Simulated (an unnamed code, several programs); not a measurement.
BaCuSF (P4/nmm) from a database structure, relaxed with r2SCAN in the unnamed code (plane waves, PAW): space group P4/nmm (No. 129), tetragonal; a = 4.092 Å, c = 9.070 Å in the conventional setting, 18.99 Å³ an atom. Around Ba lie 4 F at 2.61 Å and 4 S at 3.31 Å; around Cu lie 4 S at 2.42 Å; around S lie 4 Cu at 2.42 Å and 4 Ba at 3.31 Å; around F lie 4 Ba at 2.61 Å. The cell was then scaled with its shape and fractional coordinates held, which makes it stiffer than a relaxed compression. The values are computed, spin-unpolarised, and not measurements.

```
V (Å³/atom)  E (meV/atom)
     17.847         17.59
     18.417          4.15
     18.986          0.00
     20.126         13.98
```

Task: Pass a cubic E = c₀ + c₁u + c₂u² + c₃u³, with u = V − 18.844 Å³, through these points.

Result: c₀ = 0.24, c₁ = -3.499, c₂ = 12.692, c₃ = -1.2526 (meV and Å³).

Task: Where is the minimum, and what bulk modulus follows?

Result: dE/du = 0 at u = +0.141, so V₀ = 18.98 Å³. B = V₀ d²E/dV² = 18.98 × (2c₂ + 6c₃u) = 18.98 × 24.326 = 462 meV/Å³, and 1 meV/Å³ is 0.16022 GPa: 74 GPa. A third-order Birch-Murnaghan fit to all five points gives 18.99 Å³ and 73 GPa.

Task: Predict the energy and the pressure at the withheld volume, 19.556 Å³.

Result: With u = +0.712: E ≈ 3.73 meV and P = −dE/dV ≈ -2.03 GPa. The run gives 3.69 meV and, from its stress, -2.02 GPa.

Timing: 5 of the runs behind this (r2SCAN single point; inputs of 8 atoms) took 13 to 14 s of wall time each (median 13 s), on 2 threads of Arm Neoverse V1. Launch command: `dft run input.yaml --threads 2 --pin off --max-ram 3686MiB --backend cpu --events-out ev --progress --plain --runs-dir out`. The hosts were shared, so the times are rough. The unnamed code was a development build.
